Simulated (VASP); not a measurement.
Runs of VASP 6.6.1 on Mg3Sb2. Symmetry: P-3m1, No. 164, trigonal system. Conventional cell: a = 4.582 Å, b = 4.582 Å, c = 7.244 Å, α = 90.00°, β = 90.00°, γ = 120.00°. Around Sb (site symmetry 3m) lie 7 Mg at 2.82 to 3.15 Å. Around Mg (site symmetry -3m) lie 6 Sb at 3.15 Å. Around Mg (site symmetry 3m) lie 4 Sb at 2.82 to 2.86 Å. 

```tsv
task	level	potentials or basis	spin	cell	k mesh	cutoff (eV)	gap on the mesh (eV)	pressure (GPa)	relaxed volume (Å³/atom)	largest force (eV/Å)
band structure	LDA	VASP PAW LDA potentials, release 64 (Sb, Mg)	off	as given	7 × 7 × 4	520	0.29	-2.0	-	0.37
relaxation of cell and atoms	PBEsol	VASP PAW PBE potentials, release 64 (Sb, Mg)	off	relaxed	7 × 7 × 4	600	0.17	0.0	25.82	0.01
band structure	PBE	VASP PAW PBE potentials, release 64 (Sb, Mg)	off	as given	7 × 7 × 4	520	(b)	1.0	-	(c)
relaxation of cell and atoms	PBE	VASP PAW PBE potentials, release 64 (Sb, Mg)	off	relaxed	7 × 7 × 4	600	0.20	0.0	26.63	0.01
band structure	PBEsol	VASP PAW PBE potentials, release 64 (Sb, Mg)	off	as given	7 × 7 × 4	520	0.35	-0.4	-	0.48
relaxation of cell and atoms	LDA	VASP PAW LDA potentials, release 64 (Sb, Mg)	off	relaxed	7 × 7 × 4	600	0.18	-0.1	(a)	-
```

Alike in all rows: smearing fermi-dirac 0.05 eV.

**Question.** Estimate the missing entries.

**Answer.** (a) 24.96; (b) 0.34; (c) 0.50.

Caveats: spin-orbit coupling is left out, which moves the levels of the heavy elements; an odd mesh through Γ misses points on the zone boundary, where band edges often lie (some runs); the PAW data sets were made with another functional, which shifts forces and pressure a little (some runs); the mesh misses the band edges, which the band path finds closer together (some runs).

A k mesh can miss the band edges, and the runs leave out spin-orbit coupling on Sb.

Wall times with 5 atoms in the input: LDA band structure, 2.3 min; PBE band structure, 2.3 min; PBE cell relaxation, 2.9 min; PBEsol band structure, 3 min; PBEsol cell relaxation, 3.9 min; LDA cell relaxation, 4.2 min. They ran on one MPI rank of AMD EPYC 7R13 (Zen 3). Launch command: `mpirun -np 1 vasp_std > vasp.out`. The times give a sense of scale, and aren't a controlled comparison. The hosts were shared, so the times are rough.
